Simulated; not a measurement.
**W: strain energy, fitted**

W, Im-3m, a = 3.154 Å. The program: PBEsol, PAW, 420 eV, Γ-centred 16×16×16 mesh on 2 atoms, Gaussian smearing 0.10 eV; no spin polarisation. Series: uniaxial strain along a, with b, c and atoms relaxed; x is the strain in per cent. y is the free energy over the unstrained cell, V0 = 15.692 Å³/atom.

```tsv
x (%)	y (meV/atom)
-3.0	?
-2.0	7.87
-1.0	1.87
0.0	0.00
1.0	1.85
2.0	7.35
3.0	16.49
```

Problem. Fit y = c2 x² + c3 x³ to the other rows, turn c2 into a modulus, and predict the missing energy.

Solution. Least squares on the rows shown. y = 1.9076 x² − 0.026190 x³. In eV per unit strain² c2 is 19.08; this is Young's modulus along the axis (E = ½ Y V0 ε²): 2 × 19.08 × 160.2 / (15.692) = 389 GPa. The unstrained cell keeps some stress along the strain, worth a slope of 0.06 meV/atom per %, which the form leaves out. At x = -3.0 the fit asked for gives 17.88 meV/atom. The run gave 18.71 meV/atom, so the fit is 0.83 meV/atom too low, 4.4 % of the span of the series, against an rms of 0.05 meV/atom on the fitted rows. The row lies outside the fitted range. With a term in x⁴ added, a fit to the same known rows predicts 18.26 meV/atom, which recovers part of the miss; the known rows don't hold the rest.

Spin–orbit coupling is left out, which can shift energies with elements as heavy as these.

Wall time of the runs with 2 atoms in the input, where recorded: PBEsol single point, 4.2 s on one thread of AMD EPYC 7R43 (Zen 3); PBEsol cell relaxation (6 runs), 70 s to 1.7 min each on one thread of Intel Xeon at 2.5 GHz (Skylake/Cascade Lake). This isn't a like-for-like benchmark. The hosts were shared, so the times are rough. The program was a development build.
